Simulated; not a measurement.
# What DFT gives for TiIN

```
CELL_PARAMETERS angstrom
3.93511 0.00000 0.00000
0.00000 3.50974 0.00000
0.00000 0.00000 8.94160
ATOMIC_POSITIONS crystal
N 0.00000 0.00000 0.97000
N 0.50000 0.50000 0.03000
Ti 0.00000 0.50000 0.08000
Ti 0.50000 0.00000 0.92000
I 0.00000 0.00000 0.31500
I 0.50000 0.50000 0.68500
```

The numbers come from plane-wave PAW DFT: PBE, no spin polarisation, 420 eV, 8×8×4 Γ-centred k points, fermi-dirac occupations (width 0.1 eV). Nothing was relaxed.

**Charges.** Bader charges in e: Ti +1.89, I -0.44, N -1.45. In the mean Ti gives up most and N takes most.
**Formation energy.** -1.13 eV an atom against the elements' usual phases (free molecules for gases, crystals otherwise, with no correction for O₂ or N₂), so it is bound against them; other compounds may still compete. Relaxing would lower it.
**Contacts.** N–Ti at 2.01 Å: least valence density 0.70 e/Å³ and ELF 0.29 there. I–Ti at 2.74 Å: least valence density 0.33 e/Å³ and ELF 0.27 there. I–N at 3.08 Å: least valence density 0.19 e/Å³ and ELF 0.18 there, a closed-shell (ionic or weak) contact. These are pseudo-fields; inside the PAW spheres they differ from the all-electron ones.
**Electronic structure.** The gap is 0.08 eV, direct at the points sampled.
**Stress.** The pressure is 4.3 GPa (compression positive), so with the atoms held at these fractions the cell would first expand; the forces are large, so a full relaxation may end otherwise. The principal stresses 1.4, 4.9, 6.6 GPa differ, so its shape would change too.
**Band edges.** Within 0.7 eV of the edges, the states project mainly on I p (76 %) below the gap and on Ti d (81 %) above it.
**Forces.** The largest is on I5 (and as large on other atoms): 0.86 eV/Å, components (0.00, 0.00, 0.86). It makes 140° with the line to a nearest neighbour, Ti3 at 2.74 Å, pointing away from it.

Origin: a database entry at a rescaled volume. Caveats: no spin-orbit coupling, which can shift this gap by tenths of an eV; the gap is not wide against the smearing.

Timing: the run behind this (6 atoms in its input) needed 86 s on one thread of Arm Neoverse V1, with a peak memory of 0.57 GiB. Command: `dft run input.yaml --threads 1 --pin off --max-ram 2560MiB --backend cpu --events-out ev --progress --plain --runs-dir out`. The host was shared with other jobs. The program was a development build.
